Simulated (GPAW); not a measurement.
A run of GPAW 26.7.0:

File run.py:

```python
from ase import Atoms
from ase.filters import FrechetCellFilter
from ase.io import write
from ase.optimize import BFGS
from gpaw import GPAW, PW, setup_paths

setup_paths.insert(0, '.')

atoms = Atoms(['Si', 'C'],
              cell=[[0.0, 2.179, 2.179],
                    [2.179, 0.0, 2.179],
                    [2.179, 2.179, 0.0]],
              scaled_positions=[[0.0, 0.0, 0.0],
                                [0.75, 0.75, 0.75]],
              pbc=True)

calc = GPAW(mode=PW(800),
            xc='BLYP',
            kpts={'size': (10, 10, 10), 'gamma': True},
            occupations={'name': 'fermi-dirac', 'width': 0.05},
            nbands=11,
            convergence={'density': 1e-05, 'forces': 0.0001},
            eigensolver='davidson',
            maxiter=150,
            txt='gpaw.txt')
atoms.calc = calc
opt = BFGS(FrechetCellFilter(atoms), trajectory='relax.traj', logfile='-')
done = opt.run(fmax=0.02, steps=60)
calc.write('gs.gpw')
write('result.traj', atoms)
print('Converged:', done)
print('Cell:', atoms.cell.cellpar().round(4))
print('Volume:', round(atoms.get_volume(), 4))
print(atoms.get_scaled_positions().round(5))
```

Potentials or basis: PAW data sets generated in the run's folder for this functional, pw.

Launch:

```sh
$ gpaw-setup -f BLYP C Si
$ OMP_NUM_THREADS=1 python run.py
```

Hardware: 1 thread of Arm Neoverse V2, with other jobs on the host.

Question: Estimate the wall time of this run.

Answer: Wall time 29 s on 1 thread of Arm Neoverse V2, on a shared host, peak memory 0.17 GiB. Counts: scf iterations 29, plane waves 1090, bands 11, k points 47, ion steps 3.
